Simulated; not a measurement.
Input and command of a calculation (plane waves; scalar-relativistic PAW potentials unless the input names others):

```yaml
crystal:
  lattice:
    - [4.0581130379, 0.0, 0.0]
    - [-2.029056519, 3.5144289823, 0.0]
    - [0.0, 0.0, 4.9352252396]
  atoms:
    - { symbol: al, position: [0.0, 0.0, 0.0] }
    - { symbol: Al, position: [0.3333333333, 0.6666666667, 0.3510831168] }
    - { symbol: Al, position: [0.6666666667, 0.3333333333, 0.6489168832] }
    - { symbol: Cu, position: [0.3333333333, 0.6666666667, 0.8420193836] }
    - { symbol: Cu, position: [0.6666666667, 0.3333333333, 0.1579806164] }
basis:
  ecutwfc: 420
kpoints:
  mp_grid: { grid: [12, 12, 8] }
hamiltonian:
  xc: lda
scf:
  occupations: { method: fermi_dirac, width: 0.15 }
  max_iter: 50
output:
  forces: true
  eigenvalues: true
  stress: true
```

```bash
dft run input.yaml --threads 2 --pin off --max-ram 7168MiB --backend cpu --events-out ev --progress --plain --runs-dir out
```

Question: What is wrong with this input?

Answer: The program refuses it, because of an unknown element (crystal.atoms[0].symbol: "Al" → "al"). With the sound run's settings it is accepted.

Abridged log:
```
Error: YAML parse error: error: line 7 column 17: `al` is not an element symbol (H … Og, case-exact)
 --> <input>:7:17
  |
5 |     - [0.0, 0.0, 4.9352252396]
6 |   atoms:
7 |     - { symbol: al, position: [0.0, 0.0, 0.0] }
  |                 ^ `al` is not an element symbol (H … Og, case-exact)
8 |     - { symbol: Al, position: [0.3333333333, 0.6666666667, 0.3510831168] }
9 |     - { symbol: Al, position: [0.6666666667, 0.3333333333, 0.6489168832] }
  |
```